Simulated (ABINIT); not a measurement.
Input of an ABINIT 10.8.3 (patched build) run:

Contents of run.abi:

```
ndtset 3

pp_dirpath "./"
pseudos "S.upf, O.upf, C.upf"

acell 4.46375393 4.46375393 4.2449715493 Angstrom
rprim
     0.5826297867    -0.8127376770     0.0000000000
     0.5826297867     0.8127376770     0.0000000000
    -0.2193159575     0.0000000000     0.9756538888
ntypat 3
znucl 16 8 6
natom 3
typat 1 2 3
chkprim 0
chksymtnons 0
tolsym 1.0e-6
xred
   0.3116820000   0.3116820000   0.9985050000
   0.7837420000   0.7837420000   0.4364290000
   0.5803870000   0.5803870000   0.2483450000

ecut 35.0

kptopt 1
ngkpt 4 4 4
nshiftk 1
shiftk 0.0 0.0 0.0
istwfk *1

ixc 7

occopt 1

nstep 80
diemac 6.0

iomode 3
prteig 0
prtebands 0

nband1 8
tolvrs1 1.0e-12
prtden1 1
prtwf1 0

iscf2 -2
getden2 1
nband2 20
nbdbuf2 4
tolwfr2 1.0e-12
nstep2 120
prtden2 0

optdriver3 4
getwfk3 2
nband3 16
ecutsigx3 35.0
ecutwfn3 35.0
symsigma3 1
gwcalctyp3 15
ixc_sigma3 42
getden3 1
fftgw3 01
gw_qprange3 -12
```

Potentials or basis: PseudoDojo NC SR LDA v0.4.1 standard.

Command:

```bash
$ abinit run.abi > log 2>&1
```

Predict the band gap of the one-shot hybrid.

7.72 eV.

Estimate the direct band gap of the one-shot hybrid.

7.81 eV.

Estimate the band gap on the k mesh.

4.82 eV, indirect (least direct gap 4.92 eV).

 A k mesh can miss the band edges.

Cost: the ABINIT run behind this (3 atoms in its input) needed 4.1 min on one thread of Arm Neoverse V2. The host was shared with other jobs.
